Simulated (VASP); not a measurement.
The system is TaSe2.

```
CELL_PARAMETERS angstrom
3.50985 0.00000 0.00000
-1.75492 3.03962 0.00000
0.00000 0.00000 6.59960
ATOMIC_POSITIONS crystal
Ta 0.00000 0.00000 0.00000
Se 0.33333 0.66667 0.24661
Se 0.66667 0.33333 0.75339
```

The cell is a database's computed one.

- Program: VASP 6.6.1
- Task: relaxation of cell and atoms
- Functional: PBEsol
- Potentials or basis: VASP PAW PBE potentials, release 64 (Ta_pv, Se)
- Cutoff: 600 eV
- k mesh: 9 × 9 × 4
- Occupations: fermi-dirac, width 0.05 eV
- Spin: no spin polarisation

At the start: pressure -2.4 GPa; volume 23.47 Å³/atom.

**Question.** Where does the relaxation end?

**Answer.** Over 17 steps the energy falls by 18.4 meV/atom and the volume is 21.29 Å³/atom (-9.3 %); space group P-3m1 (No. 164, to 0.05 Å).

The path:
| step | energy change (eV) | largest force (eV/Å) | pressure (GPa) | volume (Å³) |
| --- | --- | --- | --- | --- |
| 1 | 0.0000 | 0.0592 | -2.37 | 70.41 |
| 2 | -0.0132 | 0.6797 | 2.72 | 66.92 |
| 3 | -0.0211 | 0.4341 | 0.68 | 68.22 |
| 4 | -0.0385 | 0.1203 | -0.02 | 67.55 |
| 5 | -0.0386 | 0.0840 | -0.08 | 67.48 |
| 6 | -0.0399 | 0.0746 | -0.16 | 67.35 |
| 7 | -0.0435 | 0.0467 | -0.39 | 66.98 |
| 8 | -0.0488 | 0.0082 | -0.80 | 66.22 |
| 9 | -0.0507 | 0.1180 | -1.37 | 64.67 |
| 10 | -0.0517 | 0.0577 | -1.10 | 65.39 |
| 11 | -0.0523 | 0.0422 | -0.96 | 65.24 |
| 12 | -0.0537 | 0.0043 | -0.54 | 64.78 |
| 13 | -0.0541 | 0.0977 | 0.34 | 63.88 |
| 14 | -0.0544 | 0.0604 | -0.02 | 64.25 |
| 15 | -0.0545 | 0.0535 | -0.02 | 64.21 |
| 16 | -0.0549 | 0.0327 | -0.02 | 64.10 |
| 17 | -0.0552 | 0.0096 | -0.02 | 63.87 |

Final structure:
```
CELL_PARAMETERS angstrom
3.42293 0.00000 0.00000
-1.71147 2.96434 0.00000
0.00000 0.00000 6.29449
ATOMIC_POSITIONS crystal
Ta 0.00000 0.00000 0.00000
Se 0.33333 0.66667 0.26526
Se 0.66667 0.33333 0.73474
```

Caveat: the PAW data sets were made with another functional, which shifts forces and pressure a little; this functional lacks dispersion, which binds the layers, so the pressure and a relaxed spacing across them are unreliable.

Cost: the PBEsol cell relaxation behind this (3 atoms in its input) needed 3.9 min on one MPI rank of Intel Xeon 6975P-C (Granite Rapids). Launch command: `mpirun -np 1 vasp_std > vasp.out`. The host was shared, so the time is rough.
